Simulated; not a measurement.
Input and command of a calculation (plane waves; scalar-relativistic PAW potentials unless the input names others):

```yaml
crystal:
  lattice:
    - [0.0, -2.1071057205, -2.1071057205]
    - [0.0, 2.1071057205, -2.1071057205]
    - [4.2142114411, 0.0, 0.0]
  atoms:
    - { symbol: Mg, position: [0.4822030762, 0.5177969238, 0.5] }
    - { symbol: Mg, position: [0.0177969238, -0.0177969238, 0.0] }
    - { symbol: O, position: [0.5099734196, 0.4900265804, 0.0] }
    - { symbol: O, position: [-0.0099734196, 0.0099734196, 0.5] }
basis:
  ecutwfc: 420
kpoints:
  mp_grid: { grid: [8, 8, 6] }
hamiltonian:
  xc: pbesol
scf:
  occupations: { method: gaussian, width: 0.05 }
  max_iter: 2
output:
  forces: true
  eigenvalues: true
  stress: true
```

```bash
dft run input.yaml --threads 2 --pin off --max-ram 5120MiB --backend cpu --events-out ev --progress --plain --runs-dir out
```

Abridged log:
```
Pseudopotentials: kind: paw
Pseudopotential: Mg, paw, valence charge 10, recommended cutoff 420 eV (normal)
Pseudopotential: O, paw, valence charge 6, recommended cutoff 420 eV (normal)
Functional definition: PBEsol
Crystal: 4 atoms, lattice volume = 37.421 Å³
Basis set: ecut = 420 eV, 699 PW (Γ), exchange–correlation on 40×40×60 points (8 copies of the dense FFT grid, shifted against one another)
Bands: 20, of which v1, the nominal top of the filled ones, is band 16 counted from 1 (15 counted from 0)
Symmetry: 8 space group operations
Space group: Cmcm (ITA 63), of the structure as read, at distance tolerance 3.3e-5 Å
k-points: 84 of 384
Initial density: superposition of atomic densities (neutral atoms: chi_scale 0, normalization atom), corrected by the library's trained network
Initial wavefunctions: pseudopotential atomic-orbital guess
Functional: x = pbesol(κ = 0.804, μ = 0.12345679), c = pbesol(β = 0.046)
SCF iter   1: F=—  HF=-4951.713128 eV  |F-HF|=—  |Δ(HF+E_count)|=         —  Δρ=1.48e-2  dr2=6.49e-2  ethr=1.77e-3  ⟨swp⟩=4.4  Hψ=15926  notcnv=0
SCF iter   2: F=—  HF=-4951.694203 eV  |F-HF|=—  |Δ(HF+E_count)|=   1.89e-2  Δρ=2.52e-3  dr2=2.38e-3  ethr=2.03e-4  ⟨swp⟩=3.7  Hψ=9581  notcnv=0
```

**Question.** What should be changed?

**Answer.** The fault is too few SCF iterations (scf.max_iter: not typed → 2, the first being the value of the sound run). Setting it back cures it. The log, from which this was withheld above, says: «Error: did not converge after 2 iterations: dr2 = 2.38e-3 (threshold 1.00e-7), under the density mixer `msr1`, which `scf.mixing.algorithm: auto` chose by the deck's other keys (type `scf.mixing.algorithm: msr1` to keep it); raise `scf.max_iter`, which need not help a stalled SCF, or adjust the mixing (`scf.mixing`) or, under a smearing, its width (`scf.occupations.width` …» The run stopped without converging. A reference run from the same start on usual settings converged with pressure 0.14 GPa, largest force 0.545 eV/Å, gap on the mesh 4.59 eV.

It took 3 s on 2 threads of Intel(R) Xeon(R) Processor @ 2.50GHz (Skylake/Cascade Lake) (shared host), peak memory 0.32 GiB.